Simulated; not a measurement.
Crystal: ZrO2.

```
Zr O
1.0
     5.42060    0.00000    0.00000
    -1.93807    5.06841    0.00000
    -1.70992   -2.48582    4.88659
Zr O
3 6
Direct
  0.50000 0.00000 0.00000
  0.68254 0.81711 0.49966
  0.31746 0.18289 0.50034
  0.32644 0.82661 0.23045
  0.87397 0.03165 0.28554
  0.46460 0.62533 0.71211
  0.12603 0.96835 0.71446
  0.53540 0.37467 0.28789
  0.67356 0.17339 0.76955
```

The cell comes from a database or a generator and needn't be the stable form of this composition.

Base run:

| Quantity | Value |
| --- | --- |
| Program | unnamed code |
| Functional | PBE |
| Potentials or basis | all-electron LAPW, scalar-relativistic |
| Cutoff | 335 eV (chosen from the basis error) |
| Basis error allowed | 0.002 eV/atom |
| k mesh | 6 × 6 × 6 |
| Occupations | fermi-dirac, width 0.05 eV |
| Spin | no spin polarisation |

Its results: band gap on the k mesh 4.07 eV, indirect (least direct gap 4.45 eV); pressure 2.3 GPa; largest force 0.159 eV/Å.

Task: The run is repeated on the same cell with these changes: functional from PBE to PBEsol. What comes out?

Result: Band gap on the k mesh 4.01 eV, indirect (least direct gap 4.40 eV); pressure -2.3 GPa; largest force 0.139 eV/Å.

PBEsol binds more tightly than PBE, so the same cell stands under less pressure.

A k mesh can miss the band edges.

Wall times with 9 atoms in the input: PBEsol band structure, 3.2 min; PBE band structure, 3.3 min. They ran on 8 threads of Intel Xeon at 2.5 GHz (Skylake/Cascade Lake). Launch command: `dft run input.yaml --threads 8 --pin off --max-ram 24576MiB --backend cpu --events-out ev --progress --plain --runs-dir out`. Each time covers all that its run computed. The hosts were shared, so the times are rough. The program was a development build.
